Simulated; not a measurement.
**Response of SrHg to small distortions**

```xyz
2
Lattice="3.9550 0.0000 0.0000 0.0000 3.9550 0.0000 0.0000 0.0000 3.9550" Properties=species:S:1:pos:R:3 pbc="T T T"
Sr    1.9775    1.9775    1.9775
Hg    0.0000    0.0000    0.0000
```

Atom numbers follow the list: Sr1, Hg2.

The cell is COD entry 1523313, as deposited and not checked against the literature; nothing was relaxed.

No spin–orbit coupling, which matters for the heavy atoms here.

Theory: DFT, PBEsol, all-electron LAPW, scalar-relativistic.

Settings: a Γ-centred 8×8×8 k mesh, Fermi–Dirac smearing of 0.08 eV, basis error target 1 meV/atom, no spin polarisation.

The unchanged cell is at -0.93 GPa.

In a metal, stresses and small energies carry noise from the k mesh.

x, y and z are the Cartesian axes of the cell as listed; fractional coordinates follow a strain, and an engineering shear is twice the off-diagonal strain component.

One change gave: energy change +2 meV/atom; stress change (xx, yy, zz, yz, xz, xy) 0.05, 0.05, 0.05, 0.38, 0.38, 0.38 GPa, compression positive. Which change was it?
A. equal xy, yz and zx engineering shear strains of -2 %
B. equal xy, yz and zx engineering shear strains of +1 %
C. equal xy, yz and zx engineering shear strains of +2 %
D. equal xy, yz and zx engineering shear strains of -1 %

A. For equal xy, yz and zx engineering shear strains of -1 %: energy change under 1 meV/atom; stress change (xx, yy, zz, yz, xz, xy) 0.01, 0.01, 0.01, 0.18, 0.18, 0.18 GPa, compression positive. For equal xy, yz and zx engineering shear strains of +1 %: energy change under 1 meV/atom; stress change (xx, yy, zz, yz, xz, xy) 0.01, 0.01, 0.01, -0.17, -0.17, -0.17 GPa, compression positive. For equal xy, yz and zx engineering shear strains of +2 %: energy change +2 meV/atom; stress change (xx, yy, zz, yz, xz, xy) 0.05, 0.05, 0.05, -0.33, -0.33, -0.33 GPa, compression positive.

Timing: 5 timed runs behind this (inputs of 2 atoms) needed 11 to 27 s of wall time each (median 11 s), on one thread of Arm Neoverse V2 or Intel Xeon 6975P-C (Granite Rapids). Launch command: `dft run input.yaml --threads 1 --pin off --max-ram 3072MiB --backend cpu --events-out ev --progress --plain --runs-dir out`. The hosts were shared with other jobs. The program was a development build.
